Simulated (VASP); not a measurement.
# LiO (P6_3/mmc) in VASP: a series of runs

Runs on LiO. Level: PBE+D3(BJ). Tasks: single point, relaxation of cell and atoms.

Everything below comes from runs of VASP 6.6.1. Logs are shortened: lines on timing, memory, paths and dates and some standing lists are left out, and cuts for length are marked.

### 1 The structure

The structure is hexagonal, space group P6_3/mmc (No. 194). The conventional cell has a = 3.108 Å, b = 3.108 Å, c = 7.536 Å, α = 90.00°, β = 90.00°, γ = 120.00°. Around Li (site symmetry -3m) lie 6 O at 2.11 Å. Li (site symmetry -6m2) is surrounded by 6 O at 1.95 Å. Around O (site symmetry 3m) lie 1 O at 1.54 Å.

The cell comes from a database or a generator and needn't be the stable form of this composition.

### 2 Single point, PBE+D3(BJ)

Input file INCAR:

```
SYSTEM = LiO
  ALGO = Normal
  EDIFF = 1E-6
  ENCUT = 520
  GGA = PE
  ISIF = 2
  ISMEAR = 0
  IVDW = 12
  LASPH = .TRUE.
  LCHARG = .FALSE.
  LREAL = .FALSE.
  LWAVE = .FALSE.
  NBANDS = 28
  NELM = 100
  PREC = Accurate
  SIGMA = 0.02
```

Input file KPOINTS:

```
k-points
0
G
  12 12 4
  0 0 0
```

Input file POSCAR:

```
LiO
1.0
    3.1077730694      0.0000000000      0.0000000000
   -1.5538865347      2.6914104273      0.0000000000
    0.0000000000      0.0000000000      7.5359134499
Li O
4 4
Direct
    0.0000000000      0.0000000000      0.0000000000
    0.0000000000      0.0000000000      0.5000000000
    0.3333333333      0.6666666667      0.2500000000
    0.6666666667      0.3333333333      0.7500000000
    0.3333333333      0.6666666667      0.6479850250
    0.6666666667      0.3333333333      0.1479850250
    0.6666666667      0.3333333333      0.3520149750
    0.3333333333      0.6666666667      0.8520149750
```

Potentials or basis: VASP PAW PBE potentials, release 64 (Li_sv, O).

Started as:

```bash
> cat potpaw_PBE.64/Li_sv/POTCAR potpaw_PBE.64/O/POTCAR > POTCAR
> mpirun -np 1 vasp_std > vasp.out
```

OUTCAR:

```text
SYSTEM = LiO
   EDIFF = 1E-6
   ENCUT = 520
   GGA = PE
   ISIF = 2
   ISMEAR = 0
   IVDW = 12
   LASPH = .TRUE.
   LREAL = .FALSE.
   NELM = 100
   PREC = Accurate
 IVDW          = 12

 ion  position               nearest neighbor table
   1  0.000  0.000  0.000-   6 2.11   8 2.11   6 2.11   8 2.11   6 2.11   8 2.11   3 2.60   4 2.60
                             3 2.60   4 2.60   4 2.60   3 2.60
   2  0.000  0.000  0.500-   5 2.11   7 2.11   7 2.11   5 2.11   7 2.11   5 2.11   3 2.60   4 2.60
                             3 2.60   4 2.60   4 2.60   3 2.60
   3  0.333  0.667  0.250-   6 1.95   7 1.95   6 1.95   7 1.95   6 1.95   7 1.95   1 2.60   2 2.60
                             1 2.60   2 2.60   1 2.60   2 2.60
   4  0.667  0.333  0.750-   5 1.95   8 1.95   5 1.95   8 1.95   5 1.95   8 1.95   1 2.60   2 2.60
                             1 2.60   2 2.60   1 2.60   2 2.60
   5  0.333  0.667  0.648-   8 1.54   4 1.95   4 1.95   4 1.95   2 2.11   2 2.11   2 2.11
   6  0.667  0.333  0.148-   7 1.54   3 1.95   3 1.95   3 1.95   1 2.11   1 2.11   1 2.11
   7  0.667  0.333  0.352-   6 1.54   3 1.95   3 1.95   3 1.95   2 2.11   2 2.11   2 2.11
   8  0.333  0.667  0.852-   5 1.54   4 1.95   4 1.95   4 1.95   1 2.11   1 2.11   1 2.11

  LATTYP: Found a hexagonal cell.
 ALAT       =     3.1077730694
 C/A-ratio  =     2.4248596283

  Lattice vectors:

 A1 = (   3.1077730694,   0.0000000000,   0.0000000000)
 A2 = (  -1.5538865347,   2.6914104273,   0.0000000000)
 A3 = (   0.0000000000,   0.0000000000,   7.5359134499)

Analysis of symmetry for initial positions (statically):
=====================================================================
 Subroutine PRICEL returns:
 Original cell was already a primitive cell.

 Routine SETGRP: Setting up the symmetry group for a
 hexagonal supercell.

 Subroutine GETGRP returns: Found 24 space group operations
 (whereof 12 operations were pure point group operations)
 out of a pool of 24 trial point group operations.

The static configuration has the point symmetry D_3d.
 The point group associated with its full space group is D_6h.

Analysis of symmetry for dynamics (positions and initial velocities):
=====================================================================
 Subroutine PRICEL returns:
 Original cell was already a primitive cell.

 Routine SETGRP: Setting up the symmetry group for a
 hexagonal supercell.

 Subroutine GETGRP returns: Found 24 space group operations
 (whereof 12 operations were pure point group operations)
 out of a pool of 24 trial point group operations.

The dynamic configuration has the point symmetry D_3d.
 The point group associated with its full space group is D_6h.

 Subroutine INISYM returns: Found 24 space group operations
 (whereof 12 operations are pure point group operations),
 and found     1 'primitive' translations

----------------------------------------------------------------------------------------

                                     Primitive cell

  volume of cell :      63.0326

  direct lattice vectors                    reciprocal lattice vectors
     3.107773069  0.000000000  0.000000000     0.321773816  0.185776199  0.000000000
    -1.553886535  2.691410427  0.000000000     0.000000000  0.371552399  0.000000000
     0.000000000  0.000000000  7.535913450     0.000000000  0.000000000  0.132697915

  length of vectors
     3.107773069  3.107773069  7.535913450     0.371552399  0.371552399  0.132697915

  position of ions in fractional coordinates (direct lattice)
     0.000000000  0.000000000  0.000000000
     0.000000000  0.000000000  0.500000000
     0.333333333  0.666666667  0.250000000
     0.666666667  0.333333333  0.750000000
     0.333333333  0.666666667  0.647985025
     0.666666667  0.333333333  0.147985025
     0.666666667  0.333333333  0.352014975
     0.333333333  0.666666667  0.852014975

  ion indices of the primitive-cell ions
   primitive index   ion index
                 1           1
                 2           2
                 3           3
                 4           4
                 5           5
                 6           6
                 7           7
                 8           8

----------------------------------------------------------------------------------------

 KPOINTS: k-points

Automatic generation of k-mesh.
 Grid dimensions read from file:
 generate k-points for:   12   12    4

 Generating k-lattice:

  Cartesian coordinates                     Fractional coordinates (reciprocal lattice)
     0.026814485  0.015481350  0.000000000     0.083333333  0.000000000  0.000000000
     0.000000000  0.030962700  0.000000000     0.000000000  0.083333333  0.000000000
     0.000000000  0.000000000  0.033174479     0.000000000  0.000000000  0.250000000

  Length of vectors
     0.030962700  0.030962700  0.033174479

  Shift w.r.t. Gamma in fractional coordinates (k-lattice)
     0.000000000  0.000000000  0.000000000

 Subroutine IBZKPT returns following result:
 ===========================================

 Found     57 irreducible k-points:

 Following reciprocal coordinates:
            Coordinates               Weight
  0.000000  0.000000  0.000000      1.000000
  0.083333  0.000000  0.000000      6.000000
  0.166667 -0.000000  0.000000      6.000000
  0.250000  0.000000  0.000000      6.000000
  0.333333 -0.000000  0.000000      6.000000
  0.416667 -0.000000  0.000000      6.000000
[... 16 lines left out ...]
  0.250000  0.000000  0.250000     12.000000
  0.333333 -0.000000  0.250000     12.000000
 [... further k-points ...]
   k-points           NKPTS =     57   k-points in BZ     NKDIM =     57   number of bands    NBANDS=     28
   number of dos      NEDOS =    301   number of ions     NIONS =      8
   total plane-waves  NPLWV =  32256
   dimension x,y,z NGX =    24 NGY =   24 NGZ =   56
   dimension x,y,z NGXF=    48 NGYF=   48 NGZF=  112
   ions per type =               4   4
   NGX,Y,Z   is equivalent  to a cutoff of  12.84, 12.84, 12.35 a.u.
   NGXF,Y,Z  is equivalent  to a cutoff of  25.68, 25.68, 24.71 a.u.
 SYSTEM =  LiO
   PREC   = accura    normal or accurate (medium, high low for compatibility)
   ISTART =      0    job   : 0-new  1-cont  2-samecut
   ICHARG =      2    charge: 1-file 2-atom 10-const
   ISPIN  =      1    spin polarized calculation?
   LNONCOLLINEAR =      F non collinear calculations
   LSORBIT =      F    spin-orbit coupling
   LASPH  =      T    aspherical Exc in radial PAW
   ENCUT  =  520.0 eV  38.22 Ry    6.18 a.u.   5.78  5.78 14.01*2*pi/ulx,y,z
   NELM   =    100;   NELMIN=  2; NELMDL= -5     # of ELM steps
   EDIFF  = 0.1E-05   stopping-criterion for ELM
   LREAL  =      F    real-space projection
   EDIFFG = 0.1E-04   stopping-criterion for IOM
   NSW    =      0    number of steps for IOM
   IBRION =     -1    ionic relax: 0-MD 1-quasi-New 2-CG
   NFREE  =      0    steps in history (QN), initial steepest desc. (CG)
   ISIF   =      2    stress and relaxation
   ISYM   =      2    0-nonsym 1-usesym 2-fastsym
   POTIM  = 0.5000    time-step for ionic-motion
   TEBEG  =    0.0;   TEEND  =   0.0 temperature during run
   PSTRESS=    0.0 pullay stress
   NELECT =      36.0000    total number of electrons
   NUPDOWN=      -1.0000    fix difference up-down
   EMIN   =  10.00;   EMAX   =-10.00  energy-range for DOS
   EFERMI =   0.00;   METHOD = LEGACY
   ISMEAR =     0;   SIGMA  =   0.02  broadening in eV -4-tet -1-fermi 0-gaus
   EFERMI_NEDOS =   21; number of points for ismear=-14 and -15
   IALGO  =     38    algorithm
   IMIX   =      4    mixing-type and parameters
     AMIX     =   0.40;   BMIX     =  1.00
     AMIX_MAG =   1.60;   BMIX_MAG =  1.00
  volume/ion in A,a.u.               =       7.88        53.17
  Fermi-wavevector in a.u.,A,eV,Ry     =   1.358274  2.566765 25.101489  1.844907
  Thomas-Fermi vector in A             =   2.485121
   LORBIT       =      0    0 simple, 1 ext, 2 COOP (PROOUT), +10 PAW based schemes
   GGA     = PE    functional components
   LHFCALC =     F    Hartree Fock is set to
   AEXX    =    0.0000 exact exchange contribution
   IVDW    =    12    specifies the selected vdW correction
   LEPSILON=     F    determine dielectric tensor
   LRPA    =     F    only Hartree local field effects (RPA)
 non-spin polarized calculation
 Gauss-broadening in eV      SIGMA  =   0.02
  energy-cutoff  :      520.00
  volume of cell :       63.03
 maximum number of plane-waves:      1720
 NGX is ok and might be reduce to    24
   NGX = 11   NGY = 11   NGZ = 29

 number of electron      35.9999983 magnetization

 Free energy of the ion-electron system (eV)
  ---------------------------------------------------
  ext. energy  EPLUGINS =         0.00000000
  ---------------------------------------------------
  free energy    TOTEN  =       -38.87982995 eV

  energy without entropy =      -38.87982995  energy(sigma->0) =      -38.87982995

 E-fermi :   2.8839     XC(G=0): -10.2996

 val. band max:        2.8008323552   @ k =   0.0833   0.0000   0.0000
 cond. band min:       4.9604088776   @ k =   0.0000   0.0000   0.0000
 fundamental gap:      2.1595765224
 Fermi energy:         2.8838829851

 k-point     1 :       0.0000    0.0000    0.0000
  band No.  band energies     occupation
      1     -41.1840      2.00000
      2     -41.1714      2.00000
      3     -40.8781      2.00000
      4     -40.8664      2.00000
      5     -18.0009      2.00000
      6     -17.7887      2.00000
[... 20 lines left out ...]
     27      16.6271      0.00000
     28      16.6561      0.00000

 k-point     2 :       0.0833    0.0000    0.0000
  band No.  band energies     occupation
      1     -41.1823      2.00000
      2     -41.1704      2.00000
      3     -40.8765      2.00000
      4     -40.8656      2.00000
      5     -17.9896      2.00000
      6     -17.7814      2.00000
[... 674 lines left out ...]
 k-point    24 :       0.3333   -0.0000    0.2500
  band No.  band energies     occupation
      1     -41.1643      2.00000
      2     -41.1612      2.00000
      3     -40.8596      2.00000
      4     -40.8572      2.00000
      5     -17.8377      2.00000
      6     -17.7354      2.00000
[... 20 lines left out ...]
     27      16.8661      0.00000
     28      16.9272      0.00000

 [... further k-points ...]

------------------------ aborting loop because EDIFF is reached ----------------------------------------

 Edisp (eV)   -1.67460

 E8    (eV) :    -0.6125

  FORCE on cell =-STRESS in cart. coord.  units (eV):
  Direction    XX          YY          ZZ          XY          YZ          ZX
  --------------------------------------------------------------------------------------
  -------------------------------------------------------------------------------------
  Total      -0.06252    -0.06252     0.28653     0.00000     0.00000     0.00000
  in kB      -1.58922    -1.58922     7.28318     0.00000     0.00000     0.00000
  external pressure =        1.37 kB  Pullay stress =        0.00 kB

 VOLUME and BASIS-vectors are now :
 -----------------------------------------------------------------------------
  energy-cutoff  :      520.00
  volume of cell :       63.03
      direct lattice vectors                 reciprocal lattice vectors
     3.107773069  0.000000000  0.000000000     0.321773816  0.185776199  0.000000000
    -1.553886535  2.691410427  0.000000000     0.000000000  0.371552399  0.000000000
     0.000000000  0.000000000  7.535913450     0.000000000  0.000000000  0.132697915

 POSITION                                       TOTAL-FORCE (eV/Angst)
 -----------------------------------------------------------------------------------
      0.00000      0.00000      0.00000         0.000000      0.000000      0.000000
      0.00000      0.00000      3.76796         0.000000      0.000000      0.000000
     -0.00000      1.79427      1.88398         0.000000     -0.000000      0.000000
      1.55389      0.89714      5.65194         0.000000      0.000000      0.000000
     -0.00000      1.79427      4.88316        -0.000000      0.000000     -0.143059
      1.55389      0.89714      1.11520         0.000000     -0.000000     -0.143059
      1.55389      0.89714      2.65275         0.000000     -0.000000      0.143059
     -0.00000      1.79427      6.42071        -0.000000      0.000000      0.143059
 -----------------------------------------------------------------------------------
    total drift:                                0.000000     -0.000000      0.000000

  FREE ENERGIE OF THE ION-ELECTRON SYSTEM (eV)
  ---------------------------------------------------
  free  energy   TOTEN  =       -40.5544343471 eV

  energy  without entropy=      -40.5544343471  energy(sigma->0) =      -40.55443435
```

Wall time 38 s (1 thread of Intel Xeon 6975P-C (Granite Rapids), shared host); peak memory 0.22 GiB.

Results:

| Property | Result |
| --- | --- |
| Free energy | -40.5544 eV |
| Largest force | 0.143 eV/Å |
| Band gap on the k mesh | 2.16 eV, indirect (least direct gap 2.17 eV) |
| Dispersion energy per atom | -0.209 eV |

Forces on the atoms (eV/Å):
```
Li   0.000  0.000  0.000
Li   0.000  0.000  0.000
Li   0.000  0.000  0.000
Li   0.000  0.000  0.000
O    0.000  0.000 -0.143
O    0.000  0.000 -0.143
O    0.000  0.000  0.143
O    0.000  0.000  0.143
```

Caveat: the cutoff is under 1.25 times the usual one of these potentials, so pressure, stress and relaxed cells hold a basis-set (Pulay) error. A k mesh can miss the band edges.

### 3 Relaxation of cell and atoms, PBE+D3(BJ)

This run uses another cell than the first one, of 8.31 Å³/atom, 1.054 times its volume.

Input file INCAR:

```
ALGO = Fast
EDIFF = 1E-6
EDIFFG = -0.02
ENCUT = 600
GGA = PE
IBRION = 2
ISIF = 3
ISMEAR = 0
IVDW = 12
LASPH = True
LCHARG = False
LREAL = False
LWAVE = False
NELM = 100
NSW = 70
PREC = Accurate
SIGMA = 0.02
```

Input file KPOINTS:

```
k-points
0
Gamma
  12 12 4
```

Input file POSCAR:

```
LiO
1.0
    3.1593752768      0.0000000000      0.0000000000
   -1.5796876384      2.7360992498      0.0000000000
    0.0000000000      0.0000000000      7.6888881914
Li O
4 4
Direct
    0.0000000000      0.0000000000      0.0000000000
    0.0000000000      0.0000000000      0.5000000000
    0.3333333333      0.6666666667      0.2500000000
    0.6666666667      0.3333333333      0.7500000000
    0.3333333333      0.6666666667      0.6496889737
    0.6666666667      0.3333333333      0.1496889737
    0.6666666667      0.3333333333      0.3503110263
    0.3333333333      0.6666666667      0.8503110263
```

Potentials or basis: VASP PAW PBE potentials, release 64 (Li_sv, O).

Started as:

```bash
> cat potpaw_PBE.64/Li_sv/POTCAR potpaw_PBE.64/O/POTCAR > POTCAR
> mpirun -np 1 vasp_std > vasp.out
```

It took 6.4 min on 1 thread of Intel Xeon 6975P-C (Granite Rapids), shared host; peak memory 0.28 GiB.

It converged, with:

* Free energy: -40.5802 eV
* Relaxed volume: 7.83 Å³/atom
* Relaxed cell: a = 3.100 Å, b = 3.100 Å, c = 7.526 Å, α = 90.00°, β = 90.00°, γ = 120.00°
* Space group after relaxing (to 0.05 Å): P6_3/mmc (No. 194)
* Energy gained by relaxing: 7.0 meV/atom
* Ionic steps: 7
* Pressure after relaxing: -0.1 GPa
* Largest force after relaxing: 0.009 eV/Å
* Band gap on the k mesh: 2.10 eV, indirect (least direct gap 2.11 eV)
* Dispersion energy per atom: -0.211 eV

Forces on the atoms (eV/Å):
```
Li   0.000  0.000  0.000
Li   0.000  0.000  0.000
Li   0.000  0.000  0.000
Li   0.000  0.000  0.000
O    0.000  0.000  0.009
O    0.000  0.000  0.009
O    0.000  0.000 -0.009
O    0.000  0.000 -0.009
```

Stress tensor (GPa, compression positive):
```
 0.07  0.00  0.00
 0.00  0.07  0.00
 0.00  0.00 -0.31
```

Step by step:
```tsv
step	energy change (eV)	largest force (eV/Å)	pressure (GPa)	volume (Å³)
1	0.0000	0.1250	-4.07	66.47
2	-0.0413	0.1168	-1.99	64.46
3	-0.0540	0.1014	0.29	62.69
4	-0.0540	0.1081	0.05	62.77
5	-0.0547	0.0984	-0.40	62.76
6	-0.0550	0.0281	-0.26	62.77
7	-0.0560	0.0092	-0.06	62.63
```

Final structure:
```cif
data_structure
_symmetry_space_group_name_H-M 'P 1'
_symmetry_Int_Tables_number 1
_cell_length_a 3.0999
_cell_length_b 3.0999
_cell_length_c 7.5263
_cell_angle_alpha 90.000
_cell_angle_beta 90.000
_cell_angle_gamma 120.000
_cell_volume 62.63
loop_
_atom_site_label
_atom_site_type_symbol
_atom_site_fract_x
_atom_site_fract_y
_atom_site_fract_z
_atom_site_occupancy
Li1 Li 0.00000 0.00000 0.00000 1
Li2 Li 0.00000 0.00000 0.50000 1
Li3 Li 0.33333 0.66667 0.25000 1
Li4 Li 0.66667 0.33333 0.75000 1
O1 O 0.33333 0.66667 0.64742 1
O2 O 0.66667 0.33333 0.14742 1
O3 O 0.66667 0.33333 0.35258 1
O4 O 0.33333 0.66667 0.85258 1
```

Levels at points of the mesh, in eV from the valence-band top:
```csv
k point,band 14,band 15,band 16,band 17,band 18,band 19,band 20,band 21,band 22,band 23
"(0.00, 0.00, 0.00)",-3.25,-0.29,-0.29,-0.01,-0.01,2.10,4.32,6.41,7.04,9.25
"(0.50, 0.00, 0.00)",-3.75,-2.32,-2.22,-1.04,-0.14,2.96,3.91,8.07,9.13,10.75
"(0.00, 0.00, 0.50)",-3.34,-0.15,-0.15,-0.15,-0.15,3.27,3.27,6.91,6.91,8.81
"(0.50, 0.00, 0.50)",-4.03,-1.98,-1.98,-0.57,-0.57,3.24,3.24,8.67,8.67,10.81
```

Caveat: the cutoff is under 1.25 times the usual one of these potentials, so pressure, stress and relaxed cells hold a basis-set (Pulay) error. A k mesh can miss the band edges.
